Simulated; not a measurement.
## Relaxing MnAsRu

Level of theory: DFT PBE, scalar-relativistic, plane waves, PAW. Cutoff 420 eV, Γ-centred k mesh, Gaussian smearing, collinear spin, first started from parallel moments.

This is the end of a relaxation of cell and atoms.

```yaml
crystal:
  lattice:
    - [6.52676, 0.00000, 0.00000]
    - [-3.26338, 5.65234, 0.00000]
    - [0.00000, 0.00000, 3.61040]
  atoms:
    - { symbol: Mn, position: [0.59540, 0.00000, 0.50000] }
    - { symbol: Mn, position: [0.40460, 0.40460, 0.50000] }
    - { symbol: Mn, position: [0.00000, 0.59540, 0.50000] }
    - { symbol: As, position: [0.00000, 0.00000, 0.50000] }
    - { symbol: As, position: [0.33333, 0.66667, 0.00000] }
    - { symbol: As, position: [0.66667, 0.33333, 0.00000] }
    - { symbol: Ru, position: [0.25764, 0.00000, 0.00000] }
    - { symbol: Ru, position: [0.74236, 0.74236, 0.00000] }
    - { symbol: Ru, position: [0.00000, 0.25764, 0.00000] }
```

Energies over the elements count from the elements' standard structures at the same level, with no empirical corrections.

Question: What space group does it have?

Answer: P-62m (No. 189). Conventional cell: a = 6.527 Å, c = 3.610 Å. Mn has 5 As at 2.64–2.68 Å and 6 Ru at 2.85–2.94 Å (next Mn at 3.44 Å); As on Wyckoff site b (1 atom of the primitive cell) has 6 Ru at 2.47 Å and 3 Mn at 2.64 Å; As on Wyckoff site c (2 atoms of the primitive cell) has 3 Ru at 2.46 Å and 6 Mn at 2.68 Å; Ru has 4 As at 2.46–2.47 Å, 6 Mn at 2.85–2.94 Å and 2 Ru at 2.91 Å.

Question: What is its formation energy per atom?

Answer: -0.17 eV/atom.

Question: Is it a metal?

Answer: Yes, bands cross the Fermi level on the 6×6×10 mesh.

Question: What net moment does it keep?

Answer: 1.33 μB per atom, with site moments up to 3.58 μB.

The final run used a 6×6×10 mesh on its 9-atom cell and 0.10 eV smearing. The k mesh leaves about 4 meV/atom of noise in metals.

Cost: 2 runs of about 14 core-minutes in all, on Arm Neoverse V2 (shared hosts).